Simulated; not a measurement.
Smearing, entropy and the zero-width energy in Ni3Sn

Computed with an electronic-structure code, DFT PBE, scalar-relativistic, plane waves, PAW.

```yaml
crystal:
  lattice:
    - [4.22470, 0.00000, 0.00000]
    - [0.00000, 5.27822, 0.00000]
    - [0.00000, 0.00000, 4.49737]
  atoms:
    - { symbol: Ni, position: [0.50000, 0.74815, 0.83105] }
    - { symbol: Ni, position: [0.50000, 0.25185, 0.83105] }
    - { symbol: Ni, position: [0.00000, 0.75185, 0.16895] }
    - { symbol: Ni, position: [0.00000, 0.24815, 0.16895] }
    - { symbol: Ni, position: [0.00000, 0.50000, 0.69570] }
    - { symbol: Ni, position: [0.50000, 0.00000, 0.30430] }
    - { symbol: Sn, position: [0.50000, 0.50000, 0.32969] }
    - { symbol: Sn, position: [0.00000, 0.00000, 0.67031] }
```

```json
{"plane-wave cutoff": "420 eV", "Γ-centred k-mesh": "8×8×8", "spin treatment": "unpolarised"}
```

The same metal under several smearings of width σ, on one mesh. F is the free energy, TS the smearing's entropy term for the cell of 8 atoms, and E = F + TS. Gaussian occupations are ½ erfc[(ε − μ)/σ], and N counts both spins.

```
       rule  σ (eV) F − F(narrowest) (meV/atom) TS (meV/cell)
Fermi–Dirac    0.05                       -2.413         39.926
Fermi–Dirac     0.3                     -123.927       2115.636
Fermi–Dirac     0.5                     -356.133       5687.689
   Gaussian    0.02                        0.000          1.181
   Gaussian     0.1                       -1.443         22.972
   Gaussian     0.2                       -6.004        103.186
   Gaussian     0.3                      -14.682        264.059
   Gaussian     0.5                      -46.265        822.970
```

**Question.** For a density of states N (both spins) that is flat over the smeared range, TS = Nσ²/2 (Gaussian) and (π²/3)Nσ² (Fermi–Dirac). What N does each run give?

**Answer.**
| rule | σ (eV) | N (states/eV a cell) |
| --- | --- | --- |
| Fermi–Dirac | 0.05 | 4.85 |
| Fermi–Dirac | 0.3 | 7.15 |
| Fermi–Dirac | 0.5 | 6.92 |
| Gaussian | 0.02 | 5.90 |
| Gaussian | 0.1 | 4.59 |
| Gaussian | 0.2 | 5.16 |
| Gaussian | 0.3 | 5.87 |
| Gaussian | 0.5 | 6.58 |

Equal entropy needs σ_Gauss = π√(2/3) σ_FD = 2.57 σ_FD, so a Fermi–Dirac width acts like a Gaussian one 2.57 times as large. At moderate widths N lies between 4.59 and 5.87. The drift shows structure in the density of states within the smeared window (a rise with width points to a dip at the Fermi level, a fall to a peak or a steep flank), or a mesh too coarse for the narrower widths. At the narrowest widths only the few mesh levels within σ of μ count, so N can scatter there.

**Question.** To second order F = E0 − TS/2 and E = E0 + TS/2. How well does E0 = (E + F)/2 undo the smearing?

**Answer.**
```csv
rule,σ (eV),F − E0(narrowest) (meV/atom),(E + F)/2 − E0(narrowest) (meV/atom)
Fermi–Dirac,0.05,-2.49,0.01
Fermi–Dirac,0.3,-124.00,8.23
Fermi–Dirac,0.5,-356.21,-0.73
Gaussian,0.02,-0.07,0.00
Gaussian,0.1,-1.52,-0.08
Gaussian,0.2,-6.08,0.37
Gaussian,0.3,-14.76,1.75
Gaussian,0.5,-46.34,5.10
```

At Gaussian 0.3 eV the free energy is off by -14.76 meV/atom and the mean by 1.75. What remains is of order σ⁴ plus the mesh error of the narrowest run, which is no exact reference. Forces and stress are derivatives of F, not of E0, so they keep the σ² error.

5 further runs of this set aren't shown, and 1 didn't finish or converge.

The entropy gives an effective density of states that grows from 4.59 to 6.58 states/eV a cell between Gaussian widths of 0.1 and 0.5 eV; the narrowest run, at 5.90, breaks this trend. The likely reason is the nearly filled Ni 3d band. The Fermi level probably lies above its densest part, among d states mixed with Sn 5p, so a wider window takes in more of the narrow d manifold. The slight fall from 7.15 to 6.92 between the two broadest Fermi–Dirac runs suggests that the window then also reaches sparser states beyond the d band.

The same curvature explains why the averaged energy ends up too high at Gaussian widths from 0.2 eV upwards. The small error of -0.73 meV/atom at Fermi–Dirac 0.5 eV, after 8.23 at 0.3 eV, is therefore no sign of recovered accuracy: higher-order terms of opposite sign most likely cancel there. Whether these errors would cancel in energy differences between Ni–Sn phases remains open, since that depends on how alike their densities of states are.

Timing: 8 timed runs behind this (PBE single point; inputs of 8 atoms) needed 43 to 55 s of wall time each (median 50 s), on 2 threads of Intel Xeon at 2.5 GHz (Skylake/Cascade Lake) or Intel Xeon at 2.7 GHz. Launch command: `dft run input.yaml --threads 2 --pin off --max-ram 5120MiB --backend cpu --events-out ev --progress --plain --runs-dir out`. The hosts were shared, so the times are rough. The program was a development build.
